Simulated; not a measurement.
## MnI2: the effect of functional

The system is MnI2.

```xyz
3
Lattice="4.2416 0.0000 0.0000 -2.1208 3.6733 0.0000 0.0000 0.0000 6.9538" Properties=species:S:1:pos:R:3 pbc="T T T"
I     2.1208    1.2244    5.2153
I     0.0000    2.4489    1.7384
Mn    0.0000    0.0000    0.0000
```

The cell isn't the ideal one: volume scaled by 1.06.

Alike in all runs:

```yaml
Program: an electronic-structure code
Task: single point
Potentials_or_basis: all-electron LAPW, scalar-relativistic
Basis_error_allowed: 0.002 eV/atom
k_mesh: 7 × 7 × 4
Occupations: fermi-dirac, width 0.05 eV
Spin: collinear spin, ferromagnetic start
Starting_moments: "[0.0, 0.0, 4.0] μB"
```

```tsv
functional	cutoff	gap on the mesh (eV)	pressure (GPa)	largest force (eV/Å)
LDA	181 eV (chosen from the basis error)	?	?	?
PBEsol	180 eV (chosen from the basis error)	1.30	-3.8	0.74
r2SCAN	180 eV (chosen from the basis error)	2.31	-2.2	0.60
```

Problem. What does the run with functional LDA give?

Solution. gap on the mesh 1.06 eV; pressure -5.1 GPa; largest force 0.86 eV/Å.

Caveats: spin-orbit coupling is left out, which moves the levels of the heavy elements; an odd mesh through Γ misses points on the zone boundary, where band edges often lie; the cell's inner coordinates are idealised or old, which leaves forces on the atoms; this functional lacks dispersion, which binds the layers, so the pressure and a relaxed spacing across them are unreliable (some runs).

Runs at the PBE level aren't shown here.

Wall times with 3 atoms in the input: PBEsol single point, 13 s; LDA single point, 14 s; r2SCAN single point, 19 s. They ran on 4 threads of Intel Xeon Platinum 8259CL (Skylake/Cascade Lake). Launch command: `dft run input.yaml --threads 4 --pin off --max-ram 12288MiB --backend cpu --events-out ev --progress --plain --runs-dir out`. The times give a sense of scale, and aren't a controlled comparison. The hosts were shared, and the program was a development build.
